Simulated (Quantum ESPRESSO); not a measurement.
# HfS2 (P-3m1) in Quantum ESPRESSO: band structure with r2SCAN

Aim: the band structure of HfS2 with r2SCAN.

All numbers are computed with Quantum ESPRESSO 7.5; they aren't measurements. Logs are shortened: lines on timing, memory, paths and dates and some standing lists are left out, and cuts for length are marked.

**Measured values to compare with.**

From “Stress-Tuned Optical Transitions in Layered 1T-MX2 (M= Hf, Zr, Sn; X= S, Se) Crystals”, 2022, arxiv:2210.12074, for a bulk crystal of HfS2: band gap 1.96 eV (indirect).

The runs below are set against these values where they give the same quantity.

**1. The structure**

The structure is trigonal, space group P-3m1 (No. 164). Conventional cell: a = 3.640 Å, b = 3.640 Å, c = 6.056 Å, α = 90.00°, β = 90.00°, γ = 120.00°. Hf (site symmetry -3m) is surrounded by 6 S at 2.54 Å. S (site symmetry 3m) is surrounded by 3 Hf at 2.54 Å.

The cell is a database's computed one.

**2. Band structure, r2SCAN**

File pw.in:

```
&CONTROL
  calculation = 'scf'
  prefix = 'pwscf'
  outdir = './tmp'
  pseudo_dir = './pseudo'
  tprnfor = .true.
  tstress = .true.
  disk_io = 'low'
/
&SYSTEM
  ibrav = 0
  celldm(1) = 8
  nat = 3
  ntyp = 2
  ecutwfc = 65
  nbnd = 27
  input_dft = 'r2scan'
  occupations = 'smearing'
  smearing = 'fd'
  degauss = 0.00367493
  nosym = .true.
/
&ELECTRONS
  conv_thr = 1d-08
  electron_maxstep = 120
  mixing_beta = 0.5
/
ATOMIC_SPECIES
Hf   178.4900 Hf_ONCV_PBE-1.2.upf
S     32.0600 S_ONCV_PBE-1.2.upf
CELL_PARAMETERS alat
  0.8597460607263   0.0000000000000   0.0000000000000
 -0.4298730303632   0.7445619293869   0.0000000000000
  0.0000000000000   0.0000000000000   1.4304193248578
ATOMIC_POSITIONS crystal
Hf     0.0000000000    0.0000000000    0.0000000000
S      0.3333333333    0.6666666667    0.2360479500
S      0.6666666667    0.3333333333    0.7639520500
K_POINTS automatic
6 6 4 0 0 0
```

File pp_density.in:

```
&INPUTPP
  prefix = 'pwscf'
  outdir = './tmp'
  filplot = 'density.dat'
  plot_num = 0
/
&PLOT
  nfile = 1
  filepp(1) = 'density.dat'
  iflag = 3
  output_format = 6
  fileout = 'density.cube'
/
```

File pp_potential.in:

```
&INPUTPP
  prefix = 'pwscf'
  outdir = './tmp'
  filplot = 'potential.dat'
  plot_num = 11
/
&PLOT
  nfile = 1
  filepp(1) = 'potential.dat'
  iflag = 3
  output_format = 6
  fileout = 'potential.cube'
/
```

File pp_elf.in:

```
&INPUTPP
  prefix = 'pwscf'
  outdir = './tmp'
  filplot = 'elf.dat'
  plot_num = 8
/
&PLOT
  nfile = 1
  filepp(1) = 'elf.dat'
  iflag = 3
  output_format = 6
  fileout = 'elf.cube'
/
```

File bands.in:

```
&CONTROL
  calculation = 'bands'
  prefix = 'pwscf'
  outdir = './tmp'
  pseudo_dir = './pseudo'
  disk_io = 'low'
  verbosity = 'high'
/
&SYSTEM
  ibrav = 0
  celldm(1) = 8
  nat = 3
  ntyp = 2
  ecutwfc = 65
  nbnd = 27
  input_dft = 'r2scan'
  occupations = 'smearing'
  smearing = 'fd'
  degauss = 0.00367493
  nosym = .true.
/
&ELECTRONS
  conv_thr = 1d-08
  electron_maxstep = 120
  mixing_beta = 0.5
  diago_full_acc = .true.
  startingwfc = 'random'
/
ATOMIC_SPECIES
Hf   178.4900 Hf_ONCV_PBE-1.2.upf
S     32.0600 S_ONCV_PBE-1.2.upf
CELL_PARAMETERS alat
  0.8597460607263   0.0000000000000   0.0000000000000
 -0.4298730303632   0.7445619293869   0.0000000000000
  0.0000000000000   0.0000000000000   1.4304193248578
ATOMIC_POSITIONS crystal
Hf     0.0000000000    0.0000000000    0.0000000000
S      0.3333333333    0.6666666667    0.2360479500
S      0.6666666667    0.3333333333    0.7639520500
K_POINTS crystal
60
 0.0000000000  0.0000000000  0.0000000000 1
 0.0625000000  0.0000000000  0.0000000000 1
 0.1250000000  0.0000000000  0.0000000000 1
 0.1875000000  0.0000000000  0.0000000000 1
 0.2500000000  0.0000000000  0.0000000000 1
 0.3125000000  0.0000000000  0.0000000000 1
 0.3750000000  0.0000000000  0.0000000000 1
 0.4375000000  0.0000000000  0.0000000000 1
 0.5000000000  0.0000000000  0.0000000000 1
 0.4583333333  0.0833333333  0.0000000000 1
 0.4166666667  0.1666666667  0.0000000000 1
 0.3750000000  0.2500000000  0.0000000000 1
 0.3333333333  0.3333333333  0.0000000000 1
 0.2962962963  0.2962962963  0.0000000000 1
 0.2592592593  0.2592592593  0.0000000000 1
 0.2222222222  0.2222222222  0.0000000000 1
 0.1851851852  0.1851851852  0.0000000000 1
 0.1481481481  0.1481481481  0.0000000000 1
 0.1111111111  0.1111111111  0.0000000000 1
 0.0740740741  0.0740740741  0.0000000000 1
 0.0370370370  0.0370370370  0.0000000000 1
 0.0000000000  0.0000000000  0.0000000000 1
 0.0000000000  0.0000000000  0.1250000000 1
 0.0000000000  0.0000000000  0.2500000000 1
 0.0000000000  0.0000000000  0.3750000000 1
 0.0000000000  0.0000000000  0.5000000000 1
 0.0625000000  0.0000000000  0.5000000000 1
 0.1250000000  0.0000000000  0.5000000000 1
 0.1875000000  0.0000000000  0.5000000000 1
 0.2500000000  0.0000000000  0.5000000000 1
 0.3125000000  0.0000000000  0.5000000000 1
 0.3750000000  0.0000000000  0.5000000000 1
 0.4375000000  0.0000000000  0.5000000000 1
 0.5000000000  0.0000000000  0.5000000000 1
 0.4666666667  0.0666666667  0.5000000000 1
 0.4333333333  0.1333333333  0.5000000000 1
 0.4000000000  0.2000000000  0.5000000000 1
 0.3666666667  0.2666666667  0.5000000000 1
 0.3333333333  0.3333333333  0.5000000000 1
 0.3030303030  0.3030303030  0.5000000000 1
 0.2727272727  0.2727272727  0.5000000000 1
 0.2424242424  0.2424242424  0.5000000000 1
 0.2121212121  0.2121212121  0.5000000000 1
 0.1818181818  0.1818181818  0.5000000000 1
 0.1515151515  0.1515151515  0.5000000000 1
 0.1212121212  0.1212121212  0.5000000000 1
 0.0909090909  0.0909090909  0.5000000000 1
 0.0606060606  0.0606060606  0.5000000000 1
 0.0303030303  0.0303030303  0.5000000000 1
 0.0000000000  0.0000000000  0.5000000000 1
 0.5000000000  0.0000000000  0.5000000000 1
 0.5000000000  0.0000000000  0.3750000000 1
 0.5000000000  0.0000000000  0.2500000000 1
 0.5000000000  0.0000000000  0.1250000000 1
 0.5000000000  0.0000000000  0.0000000000 1
 0.3333333333  0.3333333333  0.0000000000 1
 0.3333333333  0.3333333333  0.1250000000 1
 0.3333333333  0.3333333333  0.2500000000 1
 0.3333333333  0.3333333333  0.3750000000 1
 0.3333333333  0.3333333333  0.5000000000 1
```

Potentials or basis: SG15 PBE 1.2.

Started as:

```
OMP_NUM_THREADS=1 mpirun -n 2 pw.x -nk 2 -in pw.in > pw.out
OMP_NUM_THREADS=1 mpirun -n 1 pp.x -in pp_density.in > pp_density.out
OMP_NUM_THREADS=1 mpirun -n 1 pp.x -in pp_potential.in > pp_potential.out
OMP_NUM_THREADS=1 mpirun -n 1 pp.x -in pp_elf.in > pp_elf.out
OMP_NUM_THREADS=1 mpirun -n 2 pw.x -nk 2 -in bands.in > bands.out
```

pw.out:

```text
This program is part of the open-source Quantum ESPRESSO suite
     for quantum simulation of materials; please cite
         "P. Giannozzi et al., J. Phys.:Condens. Matter 21 395502 (2009);
         "P. Giannozzi et al., J. Phys.:Condens. Matter 29 465901 (2017);
         "P. Giannozzi et al., J. Chem. Phys. 152 154105 (2020);
     in publications or presentations arising from this work. More details at

     IMPORTANT: XC functional enforced from input :
     Exchange-correlation= R2SCAN
                           (   0   0   0   0   0 497 498)
     Any further DFT definition will be discarded
     Please, verify this is what you really want

     K-points division:     npool     =       2
     Subspace diagonalization in iterative solution of the eigenvalue problem:
     a serial algorithm will be used

     G-vector sticks info
     --------------------
     sticks:   dense  smooth     PW     G-vecs:    dense   smooth      PW
     Sum         847     847    265                33197    33197    5757

     Using Slab Decomposition

     bravais-lattice index     =            0
     lattice parameter (alat)  =       8.0000  a.u.
     unit-cell volume          =     468.8181 (a.u.)^3
     number of atoms/cell      =            3
     number of atomic types    =            2
     number of electrons       =        38.00
     number of Kohn-Sham states=           27
     kinetic-energy cutoff     =      65.0000  Ry
     charge density cutoff     =     260.0000  Ry
     scf convergence threshold =      1.0E-08
     mixing beta               =       0.5000
     number of iterations used =            8  plain     mixing
     Exchange-correlation= R2SCAN
                           (   0   0   0   0   0 497 498)

     celldm(1)=   8.000000  celldm(2)=   0.000000  celldm(3)=   0.000000
     celldm(4)=   0.000000  celldm(5)=   0.000000  celldm(6)=   0.000000

     crystal axes: (cart. coord. in units of alat)
               a(1) = (   0.859746   0.000000   0.000000 )
               a(2) = (  -0.429873   0.744562   0.000000 )
               a(3) = (   0.000000   0.000000   1.430419 )

     reciprocal axes: (cart. coord. in units 2 pi/alat)
               b(1) = (  1.163134  0.671536 -0.000000 )
               b(2) = (  0.000000  1.343072  0.000000 )
               b(3) = (  0.000000 -0.000000  0.699096 )

     PseudoPot. # 1 for Hf read from file:
     Hf_ONCV_PBE-1.2.upf
     Pseudo is Norm-conserving, Zval = 26.0
     Generated using ONCVPSP code by D. R. Hamann
     Using radial grid of  602 points,  8 beta functions with:
                l(1) =   0
                l(2) =   0
                l(3) =   1
                l(4) =   1
                l(5) =   2
                l(6) =   2
                l(7) =   3
                l(8) =   3

     PseudoPot. # 2 for S  read from file:
     S_ONCV_PBE-1.2.upf
     Pseudo is Norm-conserving, Zval =  6.0
     Generated using ONCVPSP code by D. R. Hamann
     Using radial grid of  602 points,  4 beta functions with:
                l(1) =   0
                l(2) =   0
                l(3) =   1
                l(4) =   1

     atomic species   valence    mass     pseudopotential
     Hf               26.00   178.49000     Hf( 1.00)
     S                 6.00    32.06000     S ( 1.00)

     No symmetry found

   Cartesian axes

     site n.     atom                  positions (alat units)
         1        Hf     tau(   1) = (   0.0000000   0.0000000   0.0000000  )
         2        S      tau(   2) = (  -0.0000000   0.4963746   0.3376475  )
         3        S      tau(   3) = (   0.4298730   0.2481873   1.0927718  )

     number of k points=    76  Fermi-Dirac smearing, width (Ry)=  0.0037
                       cart. coord. in units 2pi/alat
        k(    1) = (   0.0000000   0.0000000   0.0000000), wk =   0.0138889
        k(    2) = (   0.0000000   0.0000000   0.1747739), wk =   0.0277778
        k(    3) = (   0.0000000   0.0000000  -0.3495479), wk =   0.0138889
        k(    4) = (   0.0000000   0.2238453   0.0000000), wk =   0.0277778
        k(    5) = (   0.0000000   0.2238453   0.1747739), wk =   0.0277778
        k(    6) = (   0.0000000   0.2238453  -0.3495479), wk =   0.0277778
[... 68 lines left out ...]
        k(   75) = (  -0.5815671  -1.0073037   0.1747739), wk =   0.0277778
        k(   76) = (  -0.5815671  -1.0073037  -0.3495479), wk =   0.0138889

     Dense  grid:    33197 G-vectors     FFT dimensions: (  36,  36,  60)

     WARNING: libxc functional with ID  497 depends
      on external parameters: check the user_guide of
      QE if you need to modify them or to check their
      default values.

     WARNING: libxc functional with ID  498 depends
      on external parameters: check the user_guide of
      QE if you need to modify them or to check their
      default values.

     Initial potential from superposition of free atoms

     starting charge      37.8578, renormalised to      38.0000
     Starting wfcs are random

     Self-consistent Calculation

     iteration #  1     ecut=    65.00 Ry     beta= 0.50
     Davidson diagonalization with overlap
     ethr =  1.00E-02,  avg # of iterations = 14.1

     total energy              =    -487.19487872 Ry
     estimated scf accuracy    <      60.03591618 Ry
[... 78 lines left out ...]
     iteration # 13     ecut=    65.00 Ry     beta= 0.50
     Davidson diagonalization with overlap
     ethr =  1.06E-10,  avg # of iterations =  1.3

     End of self-consistent calculation

          k = 0.0000 0.0000 0.0000 (  4139 PWs)   bands (ev):

   -54.8111 -22.8971 -22.7850 -22.7850  -4.1817  -2.7456  -1.9492  -1.8854
    -1.8854  -1.8591  -1.8591  -1.8441  -1.6466   4.7927   6.5395   6.5395
     9.3938   9.3953   9.3953  11.4958  11.4958  12.2533  15.1961  15.1961
    15.6324  15.9770  19.7657
[... 437 lines left out ...]
   -54.8048 -22.9622 -22.8612 -22.8252  -2.9850  -2.6832  -1.9401  -1.8994
    -1.8882  -1.8696  -1.8423  -1.8309  -1.6582   4.5387   6.1793   6.8017
     7.0327   8.0860   8.2191  10.8462  13.4321  13.5701  15.7727  15.8913
    16.8285  17.2020  19.0592

          k =-0.5816-0.3358-0.3495 (  4148 PWs)   bands (ev):

   -54.8048 -22.9621 -22.8613 -22.8251  -3.0113  -2.6562  -1.9401  -1.8992
    -1.8882  -1.8696  -1.8423  -1.8309  -1.6488   4.4907   6.0007   6.7507
     7.0719   8.3058   8.4879  10.7520  13.4275  13.5821  15.5796  15.8527
    16.5234  17.1005  18.2518
[... 10 lines left out ...]
   -54.8048 -22.9391 -22.8618 -22.8482  -2.9437  -2.7148  -1.9399  -1.8972
    -1.8894  -1.8710  -1.8352  -1.8082  -1.7103   5.0083   5.8648   6.7548
     7.1738   7.3632   8.2599  11.6095  13.0815  13.4764  15.0130  16.1116
    17.5234  18.0104  18.7419

          k =-0.5816-0.1119-0.3495 (  4152 PWs)   bands (ev):

   -54.8048 -22.9391 -22.8619 -22.8482  -2.9189  -2.7400  -1.9400  -1.8971
    -1.8893  -1.8710  -1.8353  -1.8082  -1.7110   4.9923   5.7821   6.7697
     7.2304   7.4809   8.2495  11.5937  12.9436  13.4913  15.1091  16.3105
    17.3345  17.5289  19.4873

          k =-0.5816-0.1119-0.1748 (  4149 PWs)   bands (ev):

   -54.8048 -22.9391 -22.8618 -22.8482  -2.8761  -2.7832  -1.9399  -1.8972
    -1.8894  -1.8710  -1.8352  -1.8062  -1.7205   5.0569   5.9534   6.7833
     7.1476   7.3752   7.9896  11.7504  12.9197  13.4853  15.1212  16.5210
    17.0926  18.3004  19.6197

          k =-0.5816 0.1119 0.0000 (  4147 PWs)   bands (ev):

   -54.8048 -22.9391 -22.8618 -22.8482  -2.9147  -2.7441  -1.9399  -1.8974
    -1.8894  -1.8710  -1.8352  -1.8062  -1.7198   5.0723   6.0828   6.8072
     6.9352   7.3067   8.0272  11.7549  13.0672  13.4680  15.0337  16.2099
    17.5834  18.4002  19.2750

          k =-0.5816 0.1119 0.1748 (  4149 PWs)   bands (ev):

   -54.8048 -22.9391 -22.8618 -22.8482  -2.8761  -2.7832  -1.9399  -1.8972
    -1.8894  -1.8710  -1.8352  -1.8062  -1.7205   5.0569   5.9534   6.7833
     7.1476   7.3752   7.9896  11.7504  12.9197  13.4853  15.1212  16.5210
    17.0926  18.3004  19.6194

          k =-0.5816 0.1119-0.3495 (  4152 PWs)   bands (ev):

   -54.8048 -22.9391 -22.8619 -22.8482  -2.9189  -2.7400  -1.9400  -1.8971
    -1.8893  -1.8710  -1.8353  -1.8082  -1.7110   4.9923   5.7821   6.7697
     7.2304   7.4809   8.2495  11.5937  12.9436  13.4913  15.1091  16.3105
    17.3344  17.5289  19.4868

          k =-0.5816 0.1119-0.1748 (  4149 PWs)   bands (ev):

   -54.8048 -22.9391 -22.8618 -22.8482  -2.9437  -2.7148  -1.9399  -1.8972
    -1.8894  -1.8710  -1.8352  -1.8082  -1.7103   5.0083   5.8648   6.7548
     7.1738   7.3632   8.2599  11.6095  13.0815  13.4764  15.0130  16.1116
    17.5235  18.0104  18.7419
[... 10 lines left out ...]
   -54.8048 -22.9622 -22.8612 -22.8252  -2.9850  -2.6832  -1.9401  -1.8994
    -1.8882  -1.8696  -1.8423  -1.8309  -1.6582   4.5387   6.1793   6.8017
     7.0327   8.0860   8.2191  10.8462  13.4321  13.5701  15.7727  15.8913
    16.8285  17.2020  19.0592

          k =-0.5816-1.0073-0.3495 (  4148 PWs)   bands (ev):

   -54.8048 -22.9621 -22.8613 -22.8251  -3.0113  -2.6562  -1.9401  -1.8992
    -1.8882  -1.8696  -1.8423  -1.8309  -1.6488   4.4907   6.0007   6.7507
     7.0719   8.3058   8.4879  10.7520  13.4275  13.5821  15.5796  15.8527
    16.5234  17.1005  18.2518

     the Fermi energy is    10.0965 ev

!    total energy              =    -487.49556274 Ry
     estimated scf accuracy    <          3.8E-09 Ry
     smearing contrib. (-TS)   =      -0.00000001 Ry
     internal energy E=F+TS    =    -487.49556273 Ry

     The total energy is F=E-TS. E is the sum of the following terms:
     one-electron contribution =    -373.23067710 Ry
     hartree contribution      =     211.13661164 Ry
     xc contribution           =     -46.37826785 Ry
     ewald contribution        =    -279.02322942 Ry

     convergence has been achieved in  13 iterations

     Forces acting on atoms (cartesian axes, Ry/au):

     atom    1 type  1   force =    -0.00000251    0.00000019   -0.00000406
     atom    2 type  2   force =     0.00000143    0.00000015   -0.00811309
     atom    3 type  2   force =     0.00000107   -0.00000034    0.00811715

     Total force =     0.011477     Total SCF correction =     0.000119

     Computing stress (Cartesian axis) and pressure

          total   stress  (Ry/bohr**3)                   (kbar)     P=      -19.07
  -0.00014939  -0.00000000   0.00000000          -21.98       -0.00        0.00
  -0.00000000  -0.00014940   0.00000000           -0.00      -21.98        0.00
   0.00000000   0.00000000  -0.00009022            0.00        0.00      -13.27

=------------------------------------------------------------------------------=
   JOB DONE.
=------------------------------------------------------------------------------=
```

It took 6.1 min on 2 MPI ranks of Arm Neoverse V2, shared host; peak memory 0.3 GiB.

Results:

```yaml
Free_energy: -6632.7150 eV
Pressure: -1.9 GPa
Largest_force: 0.209 eV/Å
Band_gap_on_the_k_mesh: 1.36 eV, indirect (least direct gap 2.08 eV)
Band_gap_along_the_path: 1.31 eV, indirect (least direct gap 2.09 eV)
```

Forces in eV/Å, atoms in the order of the input:
```
Hf   0.000  0.000  0.000
S    0.000  0.000 -0.209
S    0.000  0.000  0.209
```

Stress tensor (GPa, compression positive):
```
-2.20  0.00  0.00
 0.00 -2.20  0.00
 0.00  0.00 -1.33
```

Levels at the corners of the path, in eV from the valence-band top:
```tsv
point	band 16	band 17	band 18	band 19	band 20	band 21	band 22	band 23
Γ	-2.91	-0.05	-0.05	-0.05	2.05	2.05	2.81	5.75
M	-2.59	-2.48	-1.82	-1.32	1.46	3.99	4.11	6.55
K	-3.57	-2.12	-2.12	-1.72	2.70	3.80	3.80	5.84
Γ	-2.91	-0.05	-0.05	-0.05	2.05	2.05	2.81	5.75
A	-2.88	-1.62	-0.14	-0.14	2.02	2.02	3.12	6.05
L	-2.69	-2.37	-1.14	-0.96	1.31	3.98	4.14	6.13
H	-3.72	-2.13	-1.86	-1.86	2.83	3.53	3.53	6.36
A	-2.88	-1.62	-0.14	-0.14	2.02	2.02	3.12	6.05
L	-2.69	-2.37	-1.14	-0.96	1.31	3.98	4.14	6.13
M	-2.59	-2.48	-1.82	-1.32	1.46	3.99	4.11	6.55
K	-3.57	-2.12	-2.12	-1.72	2.70	3.80	3.80	5.84
H	-3.72	-2.13	-1.86	-1.86	2.83	3.53	3.53	6.36
```

Caveat: the potentials were made for another functional, which shifts forces and pressure; spin-orbit coupling is left out, which moves the levels of the heavy elements.

**3. Comparison with measurements**

Step 2. Against the measured gap of HfS2, 1.96 eV (indirect; quoted in “Stress-Tuned Optical Transitions in Layered 1T-MX2 (M= Hf, Zr, Sn; X= S, Se) Crystals”, 2022, arxiv:2210.12074), the calculated 1.31 eV is off by -0.65 eV. Spin-orbit coupling on Hf is left out. The value is that of r2SCAN, without temperature or zero-point motion. The cell is a database's relaxed one, not the measured one, which moves gaps too.
